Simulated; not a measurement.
## Point defect: C interstitial in Si

Computed with DFT PBEsol, scalar-relativistic, plane waves, PAW. Settings: 420 eV cutoff, 3×3×3 k-mesh, Gaussian smearing of 0.02 eV, collinear spin in charge +1, -1 alone.

Host crystal, relaxed:

```
Si
1.0
     0.00000    2.71692    2.71692
     2.71692    0.00000    2.71692
     2.71692    2.71692    0.00000
Si
2
Direct
  0.25000 0.25000 0.25000
  0.00000 0.00000 0.00000
```

Supercell of 32 atoms, rows in host cell vectors: -1 -1 3; -1 -1 -1; 3 -1 -1. Atoms relax at the host's cell from a start displaced at random by 0.06 Å near the defect, so other minima may exist. The cell is small, so energies carry finite-size errors of tenths of an eV. The host's Kohn–Sham gap is 0.46 eV. Atoms are taken from and returned to the elements' standard states. Charged cells are corrected for image charges with the computed static dielectric tensor (mean 13.3) and aligned with the host's potential at far atoms (alignment terms reach 0.16 eV). No band-filling term is added, and the Fermi level counts from the host's valence band top.

Defect: C interstitial at (0.500, 0.500, 0.500) of the host cell.

**Question.** What is the formation energy of the neutral defect?

**Answer.** 3.44 eV.

**Question.** Does the neutral defect carry a moment, and how do its surroundings relax?

**Answer.** The neutral run had no spin polarisation, so a moment wasn't tested. The nearest neighbours before are 4 Si at 2.35 Å, 6 Si at 2.72 Å; after relaxation the atoms near the site are 1 Si at 1.75 Å, 2 Si at 1.81 Å; the largest move is 1.64 Å.

**Question.** Charges +1, 0, -1 were computed. Which is stable where in the gap?

**Answer.** Among the charges computed the stable one is 0 at the valence band top and stays so across the gap. In charge +1, -1 the extra carrier would gain by moving to a band edge of the host, so it isn't bound in the gap. In charge +1, 0, -1 the cell has partly filled bands: a level of the defect may be part filled, the carrier may sit in the host's bands, or levels may cross between the k points, so transitions that involve it are doubtful. Other sites of the defect weren't tried. Levels between neighbouring charges: (+1/0) -0.03 eV, (0/-1) 0.59 eV.

Cost: 6 of the runs behind this (inputs of 2 to 33 atoms) took 0.39 s to 8.9 min of wall time each (median 2.3 min), on 1 to 4 threads of Arm Neoverse V2 or Intel Xeon 6975P-C (Granite Rapids), where recorded. For example: PBEsol single point (32 atoms), 5.3 s on 4 threads; PBEsol relaxation (3 runs, 33 atoms), 4.4 to 8.9 min each on 4 threads. Launch command of the longest: `dft run input.yaml --threads 4 --pin off --max-ram 10240MiB --backend cpu --events-out ev --progress --plain --runs-dir out`. This isn't a like-for-like benchmark. Some machines were shared, so the times are rough. The program was a development build.
